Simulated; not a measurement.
# Tm on a Sr site in SrMoO4: two starts of the same cell

Computed with a plane-wave PAW code (scalar-relativistic, PAW set soft_2): PBEsol, collinear spin, 420 eV cutoff, k-mesh 2×2×2 shifted by half a step.

The host crystal:

```cif
data_structure
_symmetry_space_group_name_H-M 'P 1'
_symmetry_Int_Tables_number 1
_cell_length_a 7.0628
_cell_length_b 7.0628
_cell_length_c 7.0628
_cell_angle_alpha 135.205
_cell_angle_beta 135.205
_cell_angle_gamma 65.212
_cell_volume 172.35
loop_
_atom_site_label
_atom_site_type_symbol
_atom_site_fract_x
_atom_site_fract_y
_atom_site_fract_z
_atom_site_occupancy
Sr1 Sr 0.00000 0.00000 0.00000 1
Sr2 Sr 0.75000 0.25000 0.50000 1
Mo1 Mo 0.50000 0.50000 0.00000 1
Mo2 Mo 0.25000 0.75000 0.50000 1
O1 O 0.02805 0.43069 0.12323 1
O2 O 0.44254 0.34518 0.62323 1
O3 O 0.09518 0.97195 0.40264 1
O4 O 0.56931 0.69254 0.59736 1
O5 O 0.18069 0.55746 0.90264 1
O6 O 0.72195 0.81931 0.37677 1
O7 O 0.30746 0.90482 0.87677 1
O8 O 0.65482 0.27805 0.09736 1
```

The dopant sits at (0.000, 0.000, 0.000) in fractions of that cell, in a supercell of 24 atoms (matrix rows [[0,0,-1],[-1,-1,-1],[-1,1,0]]). It takes 1 of 4 such atoms, so the crystal is heavily doped. The two runs start Tm with different moments and its neighbours at different distances; then the atoms relax.

```
                                    start  starting moment on Tm (μB)  final moment along the start's (μB)  moment of the cell (μB)  4f electrons (Löwdin, with covalent weight)  nearest neighbours (Å)  gap on the mesh (eV)  carrier in a band of the host
 first (2.50 to 2.65 Å to the neighbours)                           1                                 1.27                     1.00                                         12.7     8 O at 2.48 to 2.51                  0.06                            yes
second (2.38 to 2.41 Å to the neighbours)                           2                                 1.27                     1.00                                         12.7     8 O at 2.48 to 2.51                  0.06                            yes
```

Task: Which start ends lower?

Result: Neither: both end within 0.01 eV.

Caveats: 4f shell without a U, which puts 4f levels too near the Fermi level; a carrier lies in a band of the host or at its edge, so the energy may hold band filling; moments loosely converged; open f or d shells may hold a state above the lowest; state may not be the lowest; the supercell is small; one random start near the defect, so other minima are possible; a known weakness of the program can leave open 4f or 5f shells on a higher state.

Run times: 7 of the runs behind this took 1.4 s to 4.2 min of wall time each (median 1.8 min), on 8 threads of Arm Neoverse V2. Among them: PBEsol single point (24 atoms), 1.4 s; PBEsol cell relaxation (12 atoms), 20 s; PBEsol relaxation (3 runs, 24 atoms), 1.8 to 2.8 min each; PBEsol phonon run, 4.2 min. Launch command: `dft run input.yaml --threads 8 --pin off --max-ram 14336MiB --backend cpu --events-out ev --progress --plain --runs-dir out`. This isn't a like-for-like benchmark. The machines were shared, so the times are rough. The program was a development build.
